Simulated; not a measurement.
# Ge2Pt: tests of the settings, part 2 of 2

The task, for Ge2Pt: sweep the occupation rule and width.

DFT PBE, scalar-relativistic, plane waves, PAW.

### Step 9. Occupation rule and width: Methfessel–Paxton 0.2 eV

Input file input.yaml:

```yaml
crystal:
  lattice:
    - [5.779, 0.0, 0.0]
    - [0.0, 6.197, 0.0]
    - [0.0, 0.0, 2.914]
  atoms:
    - { symbol: Ge, position: [0.17, 0.625, 0.0] }
    - { symbol: Ge, position: [0.83, 0.375, 0.0] }
    - { symbol: Ge, position: [0.33, 0.125, 0.5] }
    - { symbol: Ge, position: [0.67, 0.875, 0.5] }
    - { symbol: Pt, position: [0.0, 0.0, 0.0] }
    - { symbol: Pt, position: [0.5, 0.5, 0.5] }
basis:
  ecutwfc: 420
kpoints:
  mp_grid: { grid: [6, 6, 12] }
hamiltonian:
  xc: pbe
scf:
  occupations: { method: methfessel_paxton, width: 0.2 }
output:
  forces: true
  stress: true
  eigenvalues: true
```

Command:

```sh
dft run input.yaml --threads 1 --pin off --max-ram 2560MiB --backend cpu --events-out ev --progress --plain --runs-dir out
```

Standard output, cut to the lines that bear on the results:

```text
[...]
SCF converged after 7 iterations
Stability not checked: this state was not tested for a lower state beside it, because cold or Methfessel-Paxton smearing, or corrected tetrahedra, fill the levels in a way that the test cannot read (fill_not_monotonic; see scf.lower_state_search)
Free energy (F): -42227.896681 eV
[...]
E sigma→0 (E₀):  -42227.897080 eV
Entropy (-TS):   0.001595 eV (0.266 meV/atom)
Fermi energy:    14.575525 eV
[...]
--- Forces (eV/Å), atoms counted from 1 ---
  atom   1  Ge    -0.31461664     0.15802536     0.00000000
  atom   2  Ge     0.31461664    -0.15802536     0.00000000
  atom   3  Ge     0.31461664     0.15802536     0.00000000
  atom   4  Ge    -0.31461664    -0.15802536    -0.00000000
  atom   5  Pt     0.00000000    -0.00000000    -0.00000000
  atom   6  Pt     0.00000000     0.00000000     0.00000000
[...]
--- Stress (GPa, compression-positive) ---
        7.322178       0.000000      -0.000000
        0.000000       4.746098       0.000000
       -0.000000       0.000000       7.283123
  P = ⅓ Tr σ = 6.4505 GPa (64.505 kbar)
--- Band table (eV; the first three rows and the last of 112) ---
[...]
```

It took 31 s on 1 thread of Arm Neoverse V2, shared host; peak memory 0.67 GiB.

Result: -7037.9828 eV/atom at zero smearing, pressure 6.45 GPa, largest force 0.352 eV/Å and no gap on the mesh.

### Step 10. Occupation rule and width set to cold 0.02 eV

input.yaml: that of step 9 with these lines changed.

```diff
@@ -19,3 +19,3 @@
 scf:
-  occupations: { method: methfessel_paxton, width: 0.2 }
+  occupations: { method: cold, width: 0.02 }
 output:
```

Command:

```sh
dft run input.yaml --threads 1 --pin off --max-ram 2560MiB --backend cpu --events-out ev --progress --plain --runs-dir out
```

Standard output, cut to the lines that bear on the results:

```text
Warning: RAYON_NUM_THREADS=1 ignored (pool sized by the plan → 1); use --threads N
[...]
[... 4 set-up lines as earlier in the session ...]
[...]
Crystal: 6 atoms, lattice volume = 104.358 Å³
Basis set: ecut = 420 eV, 2031 PW (Γ), exchange–correlation on 80×90×40 points (8 copies of the dense FFT grid, shifted against one another)
Bands: 56, of which v1, the nominal top of the filled ones, is band 46 counted from 1 (45 counted from 0)
[... 2 set-up lines as earlier in the session ...]
k-points: 112 of 432
[...]
SCF iter   1: F=—  HF=-42227.894130 eV  |F-HF|=—  |Δ(HF+E_count)|=         —  Δρ=3.01e-3  dr2=5.46e-3  ethr=1.77e-3  ⟨swp⟩=6.1  Hψ=21401  notcnv=0  defer=3
[...]
SCF converged after 7 iterations
Stability not checked: this state was not tested for a lower state beside it, because cold or Methfessel-Paxton smearing, or corrected tetrahedra, fill the levels in a way that the test cannot read (fill_not_monotonic; see scf.lower_state_search)
Free energy (F): -42227.896196 eV
[...]
E sigma→0 (E₀):  -42227.896144 eV
Entropy (-TS):   -0.000158 eV (-0.026 meV/atom)
Fermi energy:    14.563127 eV
[...]
--- Forces (eV/Å), atoms counted from 1 ---
  atom   1  Ge    -0.31688317     0.15289658     0.00000000
  atom   2  Ge     0.31688317    -0.15289658     0.00000000
  atom   3  Ge     0.31688317     0.15289658     0.00000000
  atom   4  Ge    -0.31688317    -0.15289658    -0.00000000
  atom   5  Pt     0.00000000    -0.00000000    -0.00000000
  atom   6  Pt     0.00000000    -0.00000000     0.00000000
[...]
--- Stress (GPa, compression-positive) ---
        7.309125       0.000000      -0.000000
        0.000000       4.761712       0.000000
       -0.000000       0.000000       7.322200
  P = ⅓ Tr σ = 6.4643 GPa (64.643 kbar)
--- Band table (eV; the first three rows and the last of 112) ---
[...]
```

Run time: 29 s. Hardware: 1 thread of Arm Neoverse V2, shared host; peak memory 0.67 GiB.

Result: -7037.9827 eV/atom at zero smearing, pressure 6.46 GPa, largest force 0.352 eV/Å and no gap on the mesh.

### Step 11. Occupation rule and width set to cold 0.1 eV

input.yaml: that of step 10 with these lines changed.

```diff
@@ -19,3 +19,3 @@
 scf:
-  occupations: { method: cold, width: 0.02 }
+  occupations: { method: cold, width: 0.1 }
 output:
```

Command:

```sh
dft run input.yaml --threads 1 --pin off --max-ram 2560MiB --backend cpu --events-out ev --progress --plain --runs-dir out
```

Standard output, cut to the lines that bear on the results:

```text
Warning: RAYON_NUM_THREADS=1 ignored (pool sized by the plan → 1); use --threads N
[...]
[... 4 set-up lines as earlier in the session ...]
[...]
Crystal: 6 atoms, lattice volume = 104.358 Å³
Basis set: ecut = 420 eV, 2031 PW (Γ), exchange–correlation on 80×90×40 points (8 copies of the dense FFT grid, shifted against one another)
Bands: 56, of which v1, the nominal top of the filled ones, is band 46 counted from 1 (45 counted from 0)
[... 2 set-up lines as earlier in the session ...]
k-points: 112 of 432
[...]
SCF iter   1: F=—  HF=-42227.893864 eV  |F-HF|=—  |Δ(HF+E_count)|=         —  Δρ=3.09e-3  dr2=6.84e-3  ethr=1.77e-3  ⟨swp⟩=5.7  Hψ=21245  notcnv=0  defer=61
[...]
SCF converged after 7 iterations
Stability not checked: this state was not tested for a lower state beside it, because cold or Methfessel-Paxton smearing, or corrected tetrahedra, fill the levels in a way that the test cannot read (fill_not_monotonic; see scf.lower_state_search)
Free energy (F): -42227.895748 eV
[...]
E sigma→0 (E₀):  -42227.896528 eV
Entropy (-TS):   0.002340 eV (0.390 meV/atom)
Fermi energy:    14.564525 eV
[...]
--- Forces (eV/Å), atoms counted from 1 ---
  atom   1  Ge    -0.30712074     0.15390419     0.00000000
  atom   2  Ge     0.30712074    -0.15390419     0.00000000
  atom   3  Ge     0.30712074     0.15390419     0.00000000
  atom   4  Ge    -0.30712074    -0.15390419    -0.00000000
  atom   5  Pt    -0.00000000    -0.00000000    -0.00000000
  atom   6  Pt     0.00000000     0.00000000     0.00000000
[...]
--- Stress (GPa, compression-positive) ---
        7.340347       0.000000      -0.000000
        0.000000       4.716037       0.000000
       -0.000000       0.000000       7.379395
  P = ⅓ Tr σ = 6.4786 GPa (64.786 kbar)
--- Band table (eV; the first three rows and the last of 112) ---
[...]
```

Wall time 29 s (1 thread of Arm Neoverse V2, shared host); peak memory 0.67 GiB.

Read-out: -7037.9828 eV/atom at zero smearing, pressure 6.48 GPa, largest force 0.344 eV/Å and no gap on the mesh.

### Step 12. Occupation rule and width: cold 0.2 eV

input.yaml: that of step 11 with these lines changed.

```diff
@@ -19,3 +19,3 @@
 scf:
-  occupations: { method: cold, width: 0.1 }
+  occupations: { method: cold, width: 0.2 }
 output:
```

Command:

```sh
dft run input.yaml --threads 1 --pin off --max-ram 2560MiB --backend cpu --events-out ev --progress --plain --runs-dir out
```

Standard output, cut to the lines that bear on the results:

```text
[...]
SCF converged after 7 iterations
Stability not checked: this state was not tested for a lower state beside it, because cold or Methfessel-Paxton smearing, or corrected tetrahedra, fill the levels in a way that the test cannot read (fill_not_monotonic; see scf.lower_state_search)
Free energy (F): -42227.892312 eV
[...]
E sigma→0 (E₀):  -42227.895194 eV
Entropy (-TS):   0.008643 eV (1.441 meV/atom)
Fermi energy:    14.579094 eV
[...]
--- Forces (eV/Å), atoms counted from 1 ---
  atom   1  Ge    -0.31563277     0.15642229     0.00000000
  atom   2  Ge     0.31563277    -0.15642229     0.00000000
  atom   3  Ge     0.31563277     0.15642229     0.00000000
  atom   4  Ge    -0.31563277    -0.15642229    -0.00000000
  atom   5  Pt     0.00000000     0.00000000     0.00000000
  atom   6  Pt     0.00000000    -0.00000000     0.00000000
[...]
--- Stress (GPa, compression-positive) ---
        7.371628       0.000000      -0.000000
        0.000000       4.719171       0.000000
       -0.000000       0.000000       7.265832
  P = ⅓ Tr σ = 6.4522 GPa (64.522 kbar)
--- Band table (eV; the first three rows and the last of 112) ---
[...]
```

It took 31 s on 1 thread of Arm Neoverse V2, shared host; peak memory 0.67 GiB.

Result: -7037.9825 eV/atom at zero smearing, pressure 6.45 GPa, largest force 0.352 eV/Å and no gap on the mesh.

### Step 13. Occupation rule and width set to cold 0.5 eV

input.yaml: that of step 12 with these lines changed.

```diff
@@ -19,3 +19,3 @@
 scf:
-  occupations: { method: cold, width: 0.2 }
+  occupations: { method: cold, width: 0.5 }
 output:
```

Command:

```sh
dft run input.yaml --threads 1 --pin off --max-ram 2560MiB --backend cpu --events-out ev --progress --plain --runs-dir out
```

Standard output, cut to the lines that bear on the results:

```text
[...]
SCF converged after 7 iterations
Stability not checked: this state was not tested for a lower state beside it, because cold or Methfessel-Paxton smearing, or corrected tetrahedra, fill the levels in a way that the test cannot read (fill_not_monotonic; see scf.lower_state_search)
Free energy (F): -42227.872076 eV
[...]
E sigma→0 (E₀):  -42227.885247 eV
Entropy (-TS):   0.039514 eV (6.586 meV/atom)
Fermi energy:    14.612080 eV
[...]
--- Forces (eV/Å), atoms counted from 1 ---
  atom   1  Ge    -0.33019747     0.15359246     0.00000000
  atom   2  Ge     0.33019747    -0.15359246     0.00000000
  atom   3  Ge     0.33019747     0.15359246     0.00000000
  atom   4  Ge    -0.33019747    -0.15359246    -0.00000000
  atom   5  Pt     0.00000000    -0.00000000    -0.00000000
  atom   6  Pt    -0.00000000     0.00000000     0.00000000
[...]
--- Stress (GPa, compression-positive) ---
        7.481375       0.000000      -0.000000
        0.000000       4.755515       0.000000
       -0.000000       0.000000       6.922913
  P = ⅓ Tr σ = 6.3866 GPa (63.866 kbar)
--- Band table (eV; the first three rows and the last of 112) ---
[...]
```

Run time: 29 s. Hardware: 1 thread of Arm Neoverse V2, shared host; peak memory 0.67 GiB.

Read-out: -7037.9809 eV/atom at zero smearing, pressure 6.39 GPa, largest force 0.364 eV/Å and no gap on the mesh.

### Step 14. Occupation rule and width set to tetrahedron

input.yaml: that of step 13 with these lines changed.

```diff
@@ -19,3 +19,3 @@
 scf:
-  occupations: { method: cold, width: 0.5 }
+  occupations: { method: tetrahedron }
 output:
```

Command:

```sh
dft run input.yaml --threads 1 --pin off --max-ram 2560MiB --backend cpu --events-out ev --progress --plain --runs-dir out
```

Standard output, cut to the lines that bear on the results:

```text
Warning: output.forces, output.stress, relax.cell or npt_langevin: where a Kohn–Sham band that disperses or a degenerate level is filled in part under the method tetrahedron, the forces or the stress that this run publishes need not agree with its energy (scf.occupations.method in the [...]
Warning: RAYON_NUM_THREADS=1 ignored (pool sized by the plan → 1); use --threads N
[...]
[... 4 set-up lines as earlier in the session ...]
[...]
Crystal: 6 atoms, lattice volume = 104.358 Å³
Basis set: ecut = 420 eV, 2031 PW (Γ), exchange–correlation on 80×90×40 points (8 copies of the dense FFT grid, shifted against one another)
Bands: 56, of which v1, the nominal top of the filled ones, is band 46 counted from 1 (45 counted from 0)
[... 2 set-up lines as earlier in the session ...]
k-points: 112 of 432
[...]
SCF converged after 8 iterations
Stability not checked: this state was not tested for a lower state beside it, because cold or Methfessel-Paxton smearing, or corrected tetrahedra, fill the levels in a way that the test cannot read (fill_not_monotonic; see scf.lower_state_search)
Free energy (F): -42227.897715 eV
[...]
E sigma→0 (E₀):  -42227.897715 eV
Entropy (-TS):   -0.000788 eV (-0.131 meV/atom)
Fermi energy:    14.544695 eV
[...]
--- Forces (eV/Å), atoms counted from 1 ---
  atom   1  Ge    -0.34239089     0.16055501     0.00000000
  atom   2  Ge     0.34239089    -0.16055501     0.00000000
  atom   3  Ge     0.34239089     0.16055501     0.00000000
  atom   4  Ge    -0.34239089    -0.16055501    -0.00000000
  atom   5  Pt     0.00000000    -0.00000000    -0.00000000
  atom   6  Pt     0.00000000     0.00000000     0.00000000
[...]
--- Stress (GPa, compression-positive) ---
        7.528924       0.000000      -0.000000
        0.000000       4.762718       0.000000
       -0.000000       0.000000       6.868200
  P = ⅓ Tr σ = 6.3866 GPa (63.866 kbar)
--- Band table (eV; the first three rows and the last of 112) ---
[...]
```

Wall time 31 s (1 thread of Arm Neoverse V2, shared host); peak memory 0.67 GiB.

Read-out: -7037.9830 eV/atom at zero smearing, pressure 6.39 GPa, largest force 0.378 eV/Å and no gap on the mesh. The log warns that forces and stress under tetrahedra may miss the energy's slope.

### Step 15. The sweep of the occupation rule and width side by side

Energies are per atom, extrapolated to zero smearing, and count from the base run (6×6×12 mesh through Γ, Gaussian smearing of 0.1 eV). Pressure is positive in compression.

```csv
"rule, width (eV)",ΔE (meV/atom),"ΔF, free energy (meV/atom)",pressure (GPa),largest change of a force component (eV/Å),SCF cycles,CPU time
Gaussian 0.1,0.00,0.00,6.47,0.000,7,36 s
Gaussian 0.05,0.09,0.69,6.47,0.003,7,28 s
Gaussian 0.2,-0.03,-2.47,6.46,0.008,7,30 s
Fermi–Dirac 0.1,0.04,-4.69,6.48,0.009,6,26 s
Fermi–Dirac 0.5,3.26,-145,8.09,0.048,7,34 s
Methfessel–Paxton 0.01,0.17,1.02,6.47,0.007,7,30 s
Methfessel–Paxton 0.02,0.16,1.01,6.47,0.005,7,30 s
Methfessel–Paxton 0.2,0.00,0.92,6.45,0.002,7,31 s
cold 0.02,0.16,1.00,6.46,0.004,7,29 s
cold 0.1,0.09,1.08,6.48,0.005,7,29 s
cold 0.2,0.31,1.65,6.45,0.003,7,31 s
cold 0.5,1.97,5.02,6.39,0.018,7,29 s
tetrahedron,-0.11,0.75,6.39,0.030,8,31 s
```

The times were taken beside other jobs on the same host; read them as orders of magnitude.

### Step 16. Outcome

This closing draws on all 2 parts.

```
                                       quantity                             value
largest energy shift, occupation rule and width  3.26 meV/atom at Fermi–Dirac 0.5
```

Smearing shifts the free energy by as much as 145 meV/atom (Fermi–Dirac 0.5); extrapolating to zero width leaves 3.26 at most. For the widths that shift F most, the extrapolation takes out most of the shift. In a metal, forces and stress under tetrahedra need not match the slope of their energy. The listed cell is far from this method's equilibrium (6.5 GPa, forces up to 0.35 eV/Å), so its values are not those of the relaxed crystal. Spin-orbit coupling is left out for Pt.
